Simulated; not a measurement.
The system is EuZn2P2.

```
CELL_PARAMETERS angstrom
4.06419 0.00000 0.00000
-2.03209 3.51969 0.00000
0.00000 0.00000 6.91073
ATOMIC_POSITIONS crystal
Eu 0.00000 0.00000 0.00000
Zn 0.33333 0.66667 0.63406
Zn 0.66667 0.33333 0.36594
P 0.33333 0.66667 0.27023
P 0.66667 0.33333 0.72977
```

The cell is a database's computed one.

Base run:

| Quantity | Value |
| --- | --- |
| Program | unnamed code |
| Functional | LDA |
| Potentials or basis | built-in PAW |
| Cutoff | 420 eV |
| Density cutoff | 1680 eV |
| k mesh | 6 × 6 × 3 |
| Occupations | fermi-dirac, width 0.05 eV |
| Spin | non-collinear spin, ferromagnetic start, spin-orbit coupling |
| Starting moments | [[0.0, 0.0, 7.0], [0.0, 0.0, 0.0], [0.0, 0.0, 0.0], [0.0, 0.0, 0.0], [0.0, 0.0, 0.0]] μB |

Its results: band gap on the k mesh none (metal or under the smearing width); pressure -5.8 GPa; net moment 6.91 μB per cell; largest force 0.059 eV/Å.

Question: The run is repeated on the same cell with these changes: functional from LDA to r2SCAN; cutoff from 420 eV to 500 eV; density cutoff from 1680 eV to 2000 eV. What comes out?

Answer: Band gap on the k mesh none (metal or under the smearing width); pressure -0.5 GPa; net moment 6.97 μB per cell; largest force 0.031 eV/Å.

Caveats: a cell with one magnetic atom can't hold antiferromagnetic order, which such compounds often take; without U or exact exchange the f levels are misplaced, which can close gaps and shift moments and volumes; the PAW data sets come from PBE, with cores solved anew for the run's functional, which leaves a small shift of forces and pressure; the magnetic or orbital state may not be the lowest (some runs).

Not every run made on this cell is shown here.

Wall times with 5 atoms in the input: LDA band structure with spin-orbit coupling, 3.9 min; r2SCAN band structure with spin-orbit coupling, 7.2 min. They ran on 2 threads of Intel Xeon at 2.5 GHz (Skylake/Cascade Lake). Launch command: `dft run input.yaml --threads 2 --pin off --max-ram 5632MiB --backend cpu --events-out ev --progress --plain --runs-dir out`. This isn't a like-for-like benchmark. The hosts were shared with other jobs. The program was a development build.
